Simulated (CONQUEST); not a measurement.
# LaP (Fm-3m) in CONQUEST: reference runs, part 2 of 2

CONQUEST 1.3.

## (5) Equation of state, PBEsol, 26.25 Å³/atom (volume scaled by 0.96)

Conquest_input

```
IO.Title LaP
IO.Coordinates coords.dat
IO.FractionalAtomicCoords T
IO.Iprint 2
IO.Iprint_init 1
General.NumberOfSpecies 2
General.PseudopotentialType hamann
AtomMove.TypeOfRun static
AtomMove.FullStress T
Grid.PointsAlongX 40
Grid.PointsAlongY 40
Grid.PointsAlongZ 60
DM.SolutionMethod diagon
Diag.MPMesh T
Diag.GammaCentred T
Diag.MPMeshX 6
Diag.MPMeshY 6
Diag.MPMeshZ 5
Diag.kT 0.00183747
minE.SCTolerance 1e-6
SC.MaxIters 100
IO.AtomChargeOutput T
%block ChemicalSpeciesLabel
1 138.910 La
2 30.970 P
%endblock
```

coords.dat

```
    7.9420264940     0.0000000000     0.0000000000
    0.0000000000     7.9420264940     0.0000000000
    0.0000000000     0.0000000000    11.2317215795
4
  0.0000000000   0.0000000000   0.0000000000 1 T T T
  0.5000000000   0.5000000000   0.5000000000 1 T T T
  0.0000000000   0.0000000000   0.5000000000 2 T T T
  0.5000000000   0.5000000000   0.0000000000 2 T T T
```

Command:

```
$ OMP_NUM_THREADS=1 Conquest
```

The run converged. Its results:

```
Free energy            : -2293.1617 eV
Pressure               : 2.1 GPa
Band gap on the k mesh : none (metal or under the smearing width)
Mulliken charges       : La +0.60; P -0.60 e
```

Caveat: Mulliken charges move with the basis; the basis of atomic orbitals isn't converged, which shifts pressures, moduli and gaps; the run breaks the cell's symmetry a little.

## (6) Equation of state, PBEsol, 26.79 Å³/atom (volume scaled by 0.98)

Conquest_input is that of step 5.

coords.dat

```
    7.9968008214     0.0000000000     0.0000000000
    0.0000000000     7.9968008214     0.0000000000
    0.0000000000     0.0000000000    11.3091841763
4
  0.0000000000   0.0000000000   0.0000000000 1 T T T
  0.5000000000   0.5000000000   0.5000000000 1 T T T
  0.0000000000   0.0000000000   0.5000000000 2 T T T
  0.5000000000   0.5000000000   0.0000000000 2 T T T
```

Potentials or basis: PseudoDojo NC PBEsol, DZP, grid of 40 × 40 × 60 points.

Command:

```
$ OMP_NUM_THREADS=1 Conquest
```

The run converged. Its results:

```
Free energy            : -2293.1777 eV
Pressure               : 0.2 GPa
Band gap on the k mesh : none (metal or under the smearing width)
Mulliken charges       : La +0.59; P -0.59 e
```

Caveat: Mulliken charges move with the basis; the basis of atomic orbitals isn't converged, which shifts pressures, moduli and gaps; the run breaks the cell's symmetry a little.

## (7) Equation of state, PBEsol, 27.34 Å³/atom

Conquest_input is that of step 6.

coords.dat

```
    8.0508348984     0.0000000000     0.0000000000
    0.0000000000     8.0508348984     0.0000000000
    0.0000000000     0.0000000000    11.3855999009
4
  0.0000000000   0.0000000000   0.0000000000 1 T T T
  0.5000000000   0.5000000000   0.5000000000 1 T T T
  0.0000000000   0.0000000000   0.5000000000 2 T T T
  0.5000000000   0.5000000000   0.0000000000 2 T T T
```

Command:

```
$ OMP_NUM_THREADS=1 Conquest
```

The run converged. Its results:

| Item | Value |
| --- | --- |
| Free energy | -2293.1695 eV |
| Pressure | -1.4 GPa |
| Band gap on the k mesh | none (metal or under the smearing width) |
| Mulliken charges | La +0.58; P -0.58 e |

Caveat: Mulliken charges move with the basis; the basis of atomic orbitals isn't converged, which shifts pressures, moduli and gaps; the run breaks the cell's symmetry a little.

## (8) Equation of state, PBEsol, 27.89 Å³/atom (volume scaled by 1.02)

Conquest_input is that of step 7.

coords.dat

```
    8.1041532397     0.0000000000     0.0000000000
    0.0000000000     8.1041532397     0.0000000000
    0.0000000000     0.0000000000    11.4610034222
4
  0.0000000000   0.0000000000   0.0000000000 1 T T T
  0.5000000000   0.5000000000   0.5000000000 1 T T T
  0.0000000000   0.0000000000   0.5000000000 2 T T T
  0.5000000000   0.5000000000   0.0000000000 2 T T T
```

Command:

```
$ OMP_NUM_THREADS=1 Conquest
```

The run converged. Its results:

| Quantity | Value |
| --- | --- |
| Free energy | -2293.1410 eV |
| Pressure | -2.7 GPa |
| Band gap on the k mesh | none (metal or under the smearing width) |
| Mulliken charges | La +0.57; P -0.57 e |

Caveat: Mulliken charges move with the basis; the basis of atomic orbitals isn't converged, which shifts pressures, moduli and gaps; the run breaks the cell's symmetry a little.

## (9) Equation of state, PBEsol, 28.43 Å³/atom (volume scaled by 1.04)

Conquest_input is that of step 8.

coords.dat

```
    8.1567790860     0.0000000000     0.0000000000
    0.0000000000     8.1567790860     0.0000000000
    0.0000000000     0.0000000000    11.5354276077
4
  0.0000000000   0.0000000000   0.0000000000 1 T T T
  0.5000000000   0.5000000000   0.5000000000 1 T T T
  0.0000000000   0.0000000000   0.5000000000 2 T T T
  0.5000000000   0.5000000000   0.0000000000 2 T T T
```

Potentials or basis: PseudoDojo NC PBEsol, DZP, grid of 40 × 40 × 60 points.

Command:

```
$ OMP_NUM_THREADS=1 Conquest
```

The run converged. Its results:

```yaml
Free_energy: -2293.0968 eV
Pressure: -3.9 GPa
Band_gap_on_the_k_mesh: none (metal or under the smearing width)
Mulliken_charges: La +0.57; P -0.57 e
```

Caveat: Mulliken charges move with the basis; the basis of atomic orbitals isn't converged, which shifts pressures, moduli and gaps; the run breaks the cell's symmetry a little.

## (10) Equation of state, PBEsol, 28.98 Å³/atom (volume scaled by 1.06)

Conquest_input is that of step 9.

coords.dat

```
    8.2087344937     0.0000000000     0.0000000000
    0.0000000000     8.2087344937     0.0000000000
    0.0000000000     0.0000000000    11.6089036499
4
  0.0000000000   0.0000000000   0.0000000000 1 T T T
  0.5000000000   0.5000000000   0.5000000000 1 T T T
  0.0000000000   0.0000000000   0.5000000000 2 T T T
  0.5000000000   0.5000000000   0.0000000000 2 T T T
```

Command:

```
$ OMP_NUM_THREADS=1 Conquest
```

Results (log left out):

| Property | Result |
| --- | --- |
| Free energy | -2293.0353 eV |
| Pressure | -5.1 GPa |
| Band gap on the k mesh | none (metal or under the smearing width) |
| Mulliken charges | La +0.56; P -0.56 e |

Caveat: Mulliken charges move with the basis; the basis of atomic orbitals isn't converged, which shifts pressures, moduli and gaps.

## (11) Equation of state, PBEsol

No new run: the results of the series are fitted here.

What came out:

| Quantity | Value |
| --- | --- |
| Equilibrium volume | 26.87 Å³/atom |
| Bulk modulus | 82 GPa |
| Pressure derivative of the bulk modulus | 6.1 (rough: it moves with the points fitted) |

Energy against volume, from the lowest point:
| volume (Å³/atom) | energy (meV/atom) |
| --- | --- |
| 25.699 | 14.65 |
| 26.245 | 4.02 |
| 26.792 | 0.00 |
| 27.339 | 2.05 |
| 27.886 | 9.18 |
| 28.432 | 20.23 |
| 28.979 | 35.60 |

Caveat: the DZP basis gives volumes some 2 % larger than converged bases do, and moduli off by several per cent; the basis of atomic orbitals isn't converged, which shifts pressures, moduli and gaps.

## (12) The runs side by side

```csv
task,potentials or basis,cell,gap on the mesh (eV),pressure (GPa)
single point,"PseudoDojo NC PBEsol, DZP, grid cutoff 120 Ha",as given,none,-1.4
single point,"PseudoDojo NC PBEsol, DZP, grid cutoff 120 Ha","atoms moved at random, drawn with an rms of 0.05 Å",none,-1.2
equation of state,"PseudoDojo NC PBEsol, DZP, grid of 40 × 40 × 60 points",as given,-,-
```

Alike in all rows: level PBEsol; no spin polarisation; k mesh 6 × 6 × 5; smearing fermi-dirac 0.05 eV.

Caveats: the basis of atomic orbitals isn't converged, which shifts pressures, moduli and gaps; the box holds several primitive cells, so bands are folded and the points are those of the box's own zone (some runs); the run breaks the cell's symmetry a little (some runs); the DZP basis gives volumes some 2 % larger than converged bases do, and moduli off by several per cent (some runs).

Absolute energies hang on the potentials; compare differences alone.
